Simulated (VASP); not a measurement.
Here is a VASP 6.6.1 calculation.

The input INCAR:

```
PREC = Accurate
ENCUT = 600
EDIFF = 1E-7
ISMEAR = -1
SIGMA = 0.05
LREAL = False
LASPH = True
NELM = 100
ALGO = Normal
ISIF = 3
LWAVE = False
LCHARG = False
METAGGA = R2SCAN
LMIXTAU = True
IBRION = 2
NSW = 60
EDIFFG = -0.005
```

File KPOINTS:

```
regular mesh
0
Gamma
  8 8 8
```

POSCAR

```
AlIr
1.0
    2.9945548500      0.0000000000      0.0000000000
    0.0000000000      2.9945548500      0.0000000000
    0.0000000000      0.0000000000      2.9945548500
Ir Al
1 1
Direct
    0.5000000000      0.5000000000      0.5000000000
    0.0000000000      0.0000000000      0.0000000000
```

Potentials or basis: VASP PAW PBE potentials, release 64 (Ir, Al).

Run with:

```sh
$ cat potpaw_PBE.64/Ir/POTCAR potpaw_PBE.64/Al/POTCAR > POTCAR
$ mpirun -np 1 vasp_std > vasp.out
```

(1) What does it give for the band gap on the k mesh?

(2) What does it give for the space group after relaxing (to 0.05 Å)?

Results:

(1) none (metal or under the smearing width).

(2) Pm-3m (No. 221).

The r2SCAN cell relaxation behind this (2 atoms in its input) took 62 s (wall time) on one MPI rank of Intel Xeon Platinum 8259CL (Skylake/Cascade Lake). The host was shared with other jobs.
